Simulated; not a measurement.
# SrCuO2 (Cmcm): projected density of states from a Python script

Aim: a projected density of states, for SrCuO2 (Cmcm), run from a script.

Computed with the Python package of the program. Level of theory: DFT PBEsol, plane waves, PAW.

### Step 1. The system

The structure is orthorhombic, space group Cmcm (No. 63). Conventional cell: a = 3.565 Å, b = 16.326 Å, c = 3.921 Å, α = 90.00°, β = 90.00°, γ = 90.00°. Sr (site symmetry m2m) has 7 O at 2.50 to 2.65 Å as nearest neighbours. Cu (site symmetry m2m) has 4 O at 1.89 to 1.96 Å as nearest neighbours. O (site symmetry m2m) has 3 Cu at 1.89 to 1.96 Å and 2 Sr at 2.57 Å as nearest neighbours. O (site symmetry m2m) has 1 Cu at 1.91 Å and 5 Sr at 2.50 to 2.65 Å as nearest neighbours.

The script holds or builds the structure itself.

### Step 2. Script

Contents of srcuo2.py:

```python
import dft as az
import numpy as np

MESH = (9, 9, 8)
XC = "pbesol"
OCCUPATIONS = "methfessel_paxton"
N_EMPTY = 22

lattice = az.Lattice.of(
    (1.7825, -8.162995, 0.0),
    (1.7825, 8.162995, 0.0),
    (0.0, 0.0, 3.921),
)
sites = [
    ("Sr", (0.6686, 0.3314, 0.25)),
    ("Sr", (0.3314, 0.6686, 0.75)),
    ("Cu", (0.939, 0.061, 0.25)),
    ("Cu", (0.061, 0.939, 0.75)),
    ("O", (0.055, 0.945, 0.25)),
    ("O", (0.945, 0.055, 0.75)),
    ("O", (0.822, 0.178, 0.25)),
    ("O", (0.178, 0.822, 0.75)),
]
structure = az.Crystal(lattice=lattice)
for symbol, position in sites:
    structure = structure.atom(symbol, position)

calculation = (
    structure.calculation()
    .kpoints(*MESH, center="gamma")
    .functional(XC)
    .occupations(OCCUPATIONS)
    .scf(extra_bands=N_EMPTY)
    .density_of_states(projected=True, energy_step=0.05)
)
res = calculation.run()
data = res.report

dos = res.density_of_states()
energy = np.asarray(dos.energies_ev) - dos.fermi_ev
curves = {}
for site in res.projected_density_of_states().sites:
    for shell in site.shells:
        weight = sum(np.sum(curve.g_bin_mean_per_ev, axis=0) for curve in shell.curves)
        name = f"{site.species} {shell.label}"
        curves[name] = curves.get(name, 0) + weight

step = energy[1] - energy[0]
windows = [(-8, -4), (-4, 0), (0, 6)]
print("states by shell in windows of E - E_F (eV):", windows)
for name, g in curves.items():
    print(f"{name:8s}", " ".join(f"{step * g[(energy >= a) & (energy < b)].sum():8.3f}" for a, b in windows))
filled = (energy < 0) & (energy > -8)
for name, g in curves.items():
    if g[filled].sum() * step > 0.5:
        print(f"centre of {name}: {np.average(energy[filled], weights=g[filled]):.2f} eV")
```

### Step 3. The input behind the calls

The engine receives this input:

```yaml
crystal:
  lattice:
    - [1.7825, -8.162995, 0.0]
    - [1.7825, 8.162995, 0.0]
    - [0.0, 0.0, 3.921]
  atoms:
    - { symbol: Sr, position: [0.6686, 0.3314, 0.25] }
    - { symbol: Sr, position: [0.3314, 0.6686, 0.75] }
    - { symbol: Cu, position: [0.939, 0.061, 0.25] }
    - { symbol: Cu, position: [0.061, 0.939, 0.75] }
    - { symbol: O, position: [0.055, 0.945, 0.25] }
    - { symbol: O, position: [0.945, 0.055, 0.75] }
    - { symbol: O, position: [0.822, 0.178, 0.25] }
    - { symbol: O, position: [0.178, 0.822, 0.75] }
kpoints:
  mp_grid:
    grid: [9, 9, 8]
    shift: [0.0, 0.0, 0.0]
hamiltonian:
  xc: pbesol
scf:
  n_extra_bands: 22
  occupations:
    method: methfessel_paxton
output:
  dos:
    de: 0.05
    projected: true
```

### Step 4. Running it

The run is started by

```bash
$ python srcuo2.py
```

Output:

```text
DeckWarning: basis.ecutwfc = 420 eV, auto-derived from the records' recommended cutoffs: set by Sr (normal level)
states by shell in windows of E - E_F (eV): [(-8, -4), (-4, 0), (0, 6)]
Sr 4S       0.017    0.010    0.028
Sr 5S       0.235    0.233    1.359
Sr 4P       0.101    0.139    0.035
Cu 3S       0.002    0.001    0.002
Cu 4S       0.404    0.448    0.987
Cu 3P       0.011    0.005    0.002
Cu 3D       4.217   14.393    1.071
O 2S        0.145    0.159    0.362
O 2P        8.687   11.964    1.853
centre of Cu 4S: -4.04 eV
centre of Cu 3D: -2.88 eV
centre of O 2P: -3.54 eV
```

(Warnings from the package without file and line.)

It took 44 s on 1 thread of Arm Neoverse V2, shared host; peak memory 0.85 GiB.

### Step 5. The run's own record

The report of the run holds:

| item | value |
| --- | --- |
| SCF cycles in all | 8 |
| k-points solved | 125 |
| plane waves | 2227 |
| bands | 63 |
| valence electrons | 82 |
| free energy (eV) | -22409.31326 |
| Fermi level (eV) | 9.701 |
| lowest empty less highest filled level on the mesh, by band count (eV) | -2.151 |

### Step 6. Outcome

| quantity | value |
| --- | --- |
| free energy | -22409.3133 eV (-2801.1642 eV/atom) |
| gap on the mesh | none |

Filled and empty levels meet on the mesh: no gap at this level. Caveats:
- The run is spin-unpolarised.
- The mesh is modest for a metal, so energies can be off by several to tens of meV an atom and pressures by half a GPa or more; differences at equal mesh fare better.
- The empty d shell of the heavier alkali and alkaline-earth atoms, which makes much of a conduction band, may have no channel.
- Without a Hubbard U or exact exchange, semilocal functionals often make such 3d compounds metallic or too weakly gapped.
- Curves are summed over the cell's atoms. Only shells that the potentials hold have channels, so projections don't add up to the total, least of all where a shell is missing (p of most metals); heights and places of peaks move with the mesh.
- The density of states is complete only as far up as bands were computed.
- A band centre counts only the states inside the window taken.
